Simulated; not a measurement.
The system is AlRu.

```
CELL_PARAMETERS angstrom
2.99160 0.00000 0.00000
0.00000 2.99160 0.00000
0.00000 0.00000 2.99160
ATOMIC_POSITIONS crystal
Ru 0.50000 0.50000 0.50000
Al 0.00000 0.00000 0.00000
```

Base run:

```yaml
Program: an electronic-structure code
Functional: PBE
Potentials_or_basis: all-electron LAPW, scalar-relativistic
Cutoff: 241 eV
Density_cutoff: 963 eV
Basis_error_allowed: 0.001 eV/atom
k_mesh: 9 × 9 × 9
Occupations: fermi-dirac, width 0.05 eV
Spin: no spin polarisation
```

Its results: pressure 2.5 GPa.

Q: The run is repeated on the same cell with these changes: functional from PBE to r2SCAN. What comes out?

A: Pressure -1.9 GPa.

Not every run made on this cell is shown here.

Timing: of two timed runs behind this, the shorter took 11 s of wall time and the longer 24 s, on one thread of AMD EPYC 7R43 (Zen 3) or Intel Xeon at 2.5 GHz (Skylake/Cascade Lake). Shared hosts; development build.
